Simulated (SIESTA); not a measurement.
Crystal: PdPt.

```
CELL_PARAMETERS angstrom
1.38340 0.79871 4.56037
-1.38340 0.79871 4.56037
0.00000 -1.59741 4.56037
ATOMIC_POSITIONS crystal
Pt 0.50000 0.50000 0.50000
Pd 0.00000 0.00000 0.00000
```

The cell comes from a database or a generator and needn't be the stable form of this composition.

- Program: SIESTA 5.4.2
- Task: single point
- Functional: PBEsol
- Potentials or basis: PseudoDojo 0.4 standard (PBEsol files)
- Basis: DZP (energy shift 0.003 Ry; two zetas on semicore shells)
- Grid cutoff: 800 Ry
- Energy shift: 0.003 Ry
- k mesh: 11 × 11 × 11
- Occupations: fermi-dirac, width 0.05 eV
- Spin: no spin polarisation

On this cell: pressure -4.1 GPa; largest force under 0.003 eV/Å; band gap on the k mesh none (metal or under the smearing width).

The same run follows on a disturbed copy (atoms moved at random, drawn with an rms of 0.05 Å):

```
Pt Pd
1.0
     1.38340    0.79871    4.56037
    -1.38340    0.79871    4.56037
     0.00000   -1.59741    4.56037
Pt Pd
1 1
Direct
  0.50149 0.49910 0.50495
  0.98729 0.01005 0.00339
```

Q: What changes?

A: The energy (extrapolated to zero smearing) moves by +2.2 meV/atom; pressure -4.1 GPa; largest force 0.286 eV/Å; band gap on the k mesh none (metal or under the smearing width).

Forces in eV/Å, atoms in the order of the input:
```
Pt  -0.091  0.003 -0.271
Pd   0.091 -0.003  0.271
```

Stress tensor (GPa, compression positive):
```
-3.57 -0.05 -0.01
-0.05 -3.55 -0.05
-0.01 -0.05 -5.29
```

Caveats: short orbitals over semicore shells can move pressures by several GPa; the basis of atomic orbitals isn't converged, which shifts pressures, moduli and gaps.

Time and hardware: of two timed runs behind this (PBEsol single point; inputs of 2 atoms), the shorter needed 2.8 min of wall time and the longer 3.1 min, on one thread of AMD EPYC 9R45 (Zen 5). Launch command: `siesta < PdPt.fdf > PdPt.out 2>&1`. The hosts were shared, so the times are rough.
